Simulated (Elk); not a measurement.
**Where the states of AgBr lie**

```yaml
crystal:
  lattice:
    - [3.60407, 0.00000, 0.00000]
    - [0.00000, 3.60407, 0.00000]
    - [0.00000, 0.00000, 3.60407]
  atoms:
    - { symbol: Ag, position: [0.00000, 0.00000, 0.00000] }
    - { symbol: Br, position: [0.50000, 0.50000, 0.50000] }
```

Structure from Materials Project entry mp-1060967 (possibly hypothetical), not relaxed further.

The calculation used Elk 11.2.3 with local patches, DFT, PBE, all-electron APW+lo, Dirac cores, scalar-relativistic bands.

The runs use a Γ-centred 8×8×8 k mesh, Fermi–Dirac smearing of 0.0544 eV, R·Kmax = 8 on the mean sphere radius, lmax = 10, no spin polarisation; no run of a second program bears this one out, and levels, gaps and moments can depend on Elk's basis and start.

States per eV and cell, averaged over 0.6 eV, from -5.0 to 3.5 eV, with energies (bin centres) from the valence-band top; empty bins are left out. The partial columns, the largest 3 alone, are parts inside the muffin-tin spheres by angular momentum, or the part between the spheres (interstitial), summed over atoms of an element.

```csv
E (eV),total,Ag d,Br p,interstitial
-4.8,0.34,0.04,0.13,0.14
-4.2,2.26,0.54,0.81,0.77
-3.6,2.85,1.03,0.91,0.80
-3.1,4.69,3.20,0.69,0.72
-2.5,7.65,6.49,0.39,0.67
-1.9,4.03,2.94,0.55,0.43
-1.3,1.94,0.84,0.72,0.33
-0.8,2.21,0.67,1.15,0.35
-0.2,1.70,0.45,0.99,0.25
0.4,0.01,0.00,0.00,0.00
1.0,0.03,0.00,0.00,0.01
1.6,0.07,0.00,0.02,0.03
2.1,0.34,0.02,0.04,0.13
2.7,0.95,0.04,0.14,0.36
3.3,1.57,0.04,0.34,0.55
```

Question: Which of the resolved shells contributes most in the top eV of the valence band?

Answer: Br p, with 55 % of all states there; Ag d follows with 29 %.

Question: Where is the centre of the filled Ag d states between -15 eV and the top of the filled states?

Answer: -2.45 eV from the valence-band top.

The Elk run behind this (2 atoms in its input) took 53 s on one thread (processor not recorded).
